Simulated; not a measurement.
**Moment against volume in MnSe (F-43m)**

```xyz
2
Lattice="0.0000 2.9100 2.9100 2.9100 0.0000 2.9100 2.9100 2.9100 0.0000" Properties=species:S:1:pos:R:3 pbc="T T T"
Mn    0.0000    0.0000    0.0000
Se    1.4550    1.4550    1.4550
```

The reference geometry is a structure as deposited in COD; nothing is relaxed.

Common settings: PBE, 11×11×11 k mesh, Fermi–Dirac smearing of 0.03 eV. PAW means the program on its default frozen-core files; LAPW is all-electron LAPW. Site moments are integrated in spheres about the atoms, whose radii differ between the methods. Start moments of the first PAW run (μB): Mn1 4.

The cell shown is scaled evenly to other volumes, and every spin-polarised run starts from the same moments.

Over V/V₀ from 0.66 to 1.25, do the moments collapse, and if so where?

The moments are gone at V/V₀ = 0.66 (20 GPa), and present from 0.74 (21 GPa) upwards, where the largest is 2.99 μB at first.
| V/V₀ | Å³/atom | M PAW (μB/cell) | M LAPW (μB/cell) | largest site moment, PAW (μB) | P PAW (GPa) | P LAPW (GPa) | F − F(unpolarised), PAW (meV/atom) |
| --- | --- | --- | --- | --- | --- | --- | --- |
| 0.66 | 16.26 | 0.00 | 0.00 | 0.00 | 20.1 | 20.0 | 0 |
| 0.74 | 18.24 | 3.44 | 3.44 | 2.99 | 20.8 | 20.8 | -69 |
| 0.8 | 19.71 | 3.97 | 3.97 | 3.43 | 14.9 | 14.9 | -247 |
| 0.86 | 21.19 | 4.36 | – | 3.75 | 10.3 | – | -433 |
| 0.92 | 22.67 | 4.63 | – | 3.97 | 6.5 | – | -616 |
| 0.96 | 23.66 | 4.81 | 4.81 | 4.12 | 4.8 | 4.8 | -735 |
| 1 | 24.64 | 4.92 | 4.92 | 4.22 | 2.9 | 2.9 | -849 |
| 1.04 | 25.63 | 4.97 | – | 4.28 | 0.9 | – | -956 |
| 1.1 | 27.11 | 5.00 | 5.00 | 4.35 | -1.7 | -1.7 | -1101 |
| 1.25 | 30.80 | 5.00 | – | 4.46 | -5.9 | – | -1384 |

How fast does the largest site moment change with volume about V₀?

d ln m/d ln V ≈ ln(4.280/4.117)/ln(1.04/0.96) = 0.49. Wider spacing narrows the bands and raises the moment.

 The runs typed with the search for lower states off end where their start leads. A run ended with its magnetisation residual over the threshold. The magnetic state is the one that this cell and start allow. It needn't be the compound's measured order, which may need a larger cell or be absent.

Cost: 26 timed runs behind this (inputs of 2 atoms) took 4.5 s to 12 min of wall time each (median 19 s), on one thread of Intel Xeon Platinum 8259CL (Skylake/Cascade Lake). Launch command: `dft run input.yaml --threads 1 --pin off --max-ram 3072MiB --backend cpu --events-out ev --progress --plain --runs-dir out`. The hosts were shared, so the times are rough. The program was a development build.
